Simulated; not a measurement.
Input and command of a calculation (plane waves; scalar-relativistic PAW potentials unless the input names others):

```yaml
crystal:
  lattice:
    - [0.0, 2.9317528338, 2.9317528338]
    - [2.9317528338, 0.0, 2.9317528338]
    - [2.9317528338, 2.9317528338, 0.0]
  atoms:
    - { symbol: Bi, position: [0.0, 0.0, 0.0] }
    - { symbol: F, position: [0.5, 0.5, 0.5] }
    - { symbol: F, position: [0.25, 0.25, 0.25] }
    - { symbol: F, position: [0.75, 0.75, 0.75] }
basis:
  ecutwfc: 420
kpoints:
  mp_grid: { grid: [8, 8, 8] }
hamiltonian:
  xc: pbe
  dispersion: d3bj
  hubbard: { sites: [{ species: Bi, l: p, u_eff: 40.0 }] }
scf:
  occupations: { method: gaussian, width: 0.02 }
  max_iter: 100
output:
  forces: true
  eigenvalues: true
  stress: true
```

```bash
dft run input.yaml --threads 1 --pin off --max-ram 2560MiB --backend cpu --events-out ev --progress --plain --runs-dir out
```

Abridged log:
```
Basis set: ecut = 420 eV, 965 PW (Γ), exchange–correlation on 60×60×60 points (8 copies of the dense FFT grid, shifted against one another)
Bands: 22, of which v1, the nominal top of the filled ones, is band 18 counted from 1 (17 counted from 0)
Symmetry: 48 space group operations
k-points: 29 of 512
SCF iter   1: F=—  HF=-14793.627977 eV  |F-HF|=—  |Δ(HF+E_count)|=         —  Δρ=9.20e-2  dr2=3.41e0  ethr=3.10e-3  ⟨swp⟩=5.4  Hψ=2907  notcnv=0
SCF iter   2: F=—  HF=-14801.192872 eV  |F-HF|=—  |Δ(HF+E_count)|=    7.56e0  Δρ=9.79e-2  dr2=4.00e0  ethr=3.10e-3  ⟨swp⟩=3.0  Hψ=1608  notcnv=0
SCF iter   3: F=—  HF=-14809.845387 eV  |F-HF|=—  |Δ(HF+E_count)|=    8.65e0  Δρ=7.43e-2  dr2=1.17e0  ethr=3.10e-3  ⟨swp⟩=4.6  Hψ=1837  notcnv=0
SCF iter   4: F=—  HF=-14810.452560 eV  |F-HF|=—  |Δ(HF+E_count)|=   6.07e-1  Δρ=3.39e-2  dr2=9.15e-1  ethr=3.10e-3  ⟨swp⟩=4.9  Hψ=2213  notcnv=0
SCF iter   5: F=—  HF=-14811.367420 eV  |F-HF|=—  |Δ(HF+E_count)|=   9.15e-1  Δρ=1.42e-2  dr2=9.96e-2  ethr=2.54e-3  ⟨swp⟩=3.6  Hψ=1527  notcnv=0
SCF iter   6: F=—  HF=-14811.444060 eV  |F-HF|=—  |Δ(HF+E_count)|=   7.66e-2  Δρ=3.90e-3  dr2=9.51e-3  ethr=2.77e-4  ⟨swp⟩=3.3  Hψ=1430  notcnv=0
SCF iter   7: F=—  HF=-14811.457024 eV  |F-HF|=—  |Δ(HF+E_count)|=   1.30e-2  Δρ=1.09e-3  dr2=3.55e-4  ethr=2.64e-5  ⟨swp⟩=3.9  Hψ=1605  notcnv=0
SCF iter   8: F=—  HF=-14811.456998 eV  |F-HF|=—  |Δ(HF+E_count)|=   2.55e-5  Δρ=6.09e-4  dr2=1.21e-4  ethr=9.87e-7  ⟨swp⟩=3.0  Hψ=1293  notcnv=0
SCF iter   9: F=—  HF=-14811.456985 eV  |F-HF|=—  |Δ(HF+E_count)|=   1.33e-5  Δρ=4.55e-5  dr2=7.45e-7  ethr=3.37e-7  ⟨swp⟩=2.8  Hψ=1130  notcnv=0
SCF iter  10: F=—  HF=-14811.457003 eV  |F-HF|=—  |Δ(HF+E_count)|=   1.81e-5  Δρ=8.67e-6  dr2=3.21e-8  ethr=2.78e-10  ⟨swp⟩=7.8  Hψ=4962  notcnv=0
SCF iter  11: F=-14811.457003 eV  HF=-14811.457003 eV  |F-HF|=4.66e-10  |Δ(HF+E_count)|=  8.59e-10  Δρ=1.40e-6  dr2=8.27e-10  ethr=8.91e-11  ⟨swp⟩=3.7  Hψ=2800  notcnv=0
SCF 1 converged in 11 iterations: F = -14811.457003 eV  dr2 = 8.27e-10
SCF converged after 11 iterations
Free energy (F): -14811.457003 eV
Harris-Foulkes:  -14811.457003 eV  (|F-HF|=4.66e-10)
Internal energy: -14811.457003 eV  (E = F + TS)
E sigma→0 (E₀):  -14811.457003 eV
Fermi energy:    15.298664 eV
  E_disp       = -0.725659  (pairwise vdW)
--- Forces (eV/Å), atoms counted from 1 ---
  atom   1  Bi     0.00000000     0.00000000     0.00000000
  atom   2  F      0.00000000     0.00000000     0.00000000
  atom   3  F      0.00000000     0.00000000     0.00000000
  atom   4  F      0.00000000     0.00000000     0.00000000
--- Stress (GPa, compression-positive) ---
       22.997369       0.000000       0.000000
        0.000000      22.997369       0.000000
        0.000000       0.000000      22.997369
  P = ⅓ Tr σ = 22.9974 GPa (229.974 kbar)
Occupation matrices written to <dir>
```

Question: What is wrong with this input?

Answer: The fault is an enormous or negative U (hamiltonian.hubbard: not typed → {"sites": [{"species": "Bi", "l": "p", "u_eff": 40.0}]}, the first being the value of the sound run). Setting it back cures it. The run converged all the same, with an energy at zero smearing 2.8 eV/atom above the reference's (the Hamiltonian itself differs), pressure 23.00 GPa, largest force 0.000 eV/Å, gap on the mesh 11.27 eV, so convergence alone doesn't show that an input is right. A reference run from the same start on usual settings converged with pressure -6.78 GPa, largest force 0.000 eV/Å, gap on the mesh 3.81 eV.

It took 3.5 s on 1 thread of Arm Neoverse V2, on a shared host, peak memory 0.32 GiB.